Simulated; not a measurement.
**TiTeSe under changes of volume**

One of the cells (26.010 Å³/atom); the others are scaled copies at fixed shape and fractional positions:

```
Te Se Ti
1.0
     3.68513    0.00000    0.00000
    -1.84256    3.19141    0.00000
     0.00000    0.00000    6.63475
Te Se Ti
1 1 1
Cartesian
  1.8426 1.0638 1.6698
  0.0000 2.1276 5.1062
  0.0000 0.0000 6.4935
```

The cell comes from a database or a generator and needn't be the stable form of this composition.

```yaml
Program: an electronic-structure code
Functional: r2SCAN
Potentials_or_basis: built-in PAW
Cutoff: "500 eV (not typed: the program's choice for these potentials)"
k_mesh: 8 × 8 × 4
Occupations: fermi-dirac, width 0.05 eV
Spin: no spin polarisation
```

| volume (Å³/atom) | energy over the lowest point (meV/atom) | pressure (GPa) | largest force (eV/Å) |
| --- | --- | --- | --- |
| 24.449 | 22.00 | 4.9 | 0.667 |
| 24.970 | 9.25 | 3.0 | 0.431 |
| 25.490 | 2.09 | 1.4 | 0.212 |
| 26.010 | 0.00 | -0.1 | 0.019 |
| 26.530 | ? | ? | ? |
| 27.050 | 9.08 | -2.6 | 0.370 |
| 27.571 | 19.41 | -3.7 | 0.531 |

Problem. What does the run at 26.530 Å³/atom give?

Solution. Energy over the lowest point 2.48 meV/atom; pressure -1.4 GPa; largest force 0.197 eV/Å.

Worked out: A Birch-Murnaghan fit of order 3 (a polynomial in V^(-2/3)) to the other rows has its minimum at 25.98 Å³/atom with B0 = V·E''(V) = 71 GPa and B' = 4.1 at fixed shape and positions, which overstates the stiffness. It gives 2.48 meV/atom at 26.530 Å³/atom, against the run's 2.48, and -dE/dV = -1.4 GPa, against -1.4.

Energies are extrapolated to zero smearing.

Caveats: the PAW data sets come from PBE, with cores solved anew for the run's functional, which leaves a small shift of forces and pressure.

Cost: 7 timed runs behind this (r2SCAN single point; inputs of 3 atoms) took 8.3 to 11 s of wall time each (median 9.5 s), on 2 threads of Arm Neoverse V2. Launch command: `dft run input.yaml --threads 2 --pin off --max-ram 5632MiB --backend cpu --events-out ev --progress --plain --runs-dir out`. The hosts were shared, so the times are rough. The program was a development build.
